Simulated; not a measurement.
CrN:

```
Cr N
1.0
     0.00000    2.19986    2.19986
     2.19986    0.00000    2.19986
     2.19986    2.19986    0.00000
Cr N
1 1
Direct
  0.75000 0.75000 0.75000
  0.00000 0.00000 0.00000
```

The cell comes from a database or a generator and needn't be the stable form of this composition.

* Program: an electronic-structure code
* Task: phonons
* Functional: PBEsol
* Potentials or basis: built-in PAW
* Cutoff: 420 eV (not typed: the program's choice for these potentials)
* k mesh: 10 × 10 × 10
* Occupations: fermi-dirac, width 0.05 eV
* Spin: collinear spin, ferromagnetic start
* Starting moments: [3.0, 0.0] μB
* q mesh: 2 × 2 × 2
* Path: [["G", "X", "W", "K", "G", "L", "U", "W", "L", "K"], ["U", "X"]]
* Points for each segment of the path: 8

Q: Is this structure dynamically stable at this level, and how far does the spectrum reach?

A: Yes, as far as this q mesh shows: no mode on the path is imaginary. The highest frequency is 540 cm⁻¹.

A q mesh this small can miss soft modes between its points.

Caveat: the q mesh is small, so phonon branches between its points and thermal values are rough; a cell with one magnetic atom can't hold antiferromagnetic order, which such compounds often take.

Cost: the PBEsol phonon run behind this took 57 s of wall time on 2 threads of Arm Neoverse V1, with a peak memory of 0.76 GiB. Launch command: `dft run input.yaml --threads 2 --pin off --max-ram 5632MiB --backend cpu --events-out ev --progress --plain --runs-dir out`. The host was shared, and the program was a development build.
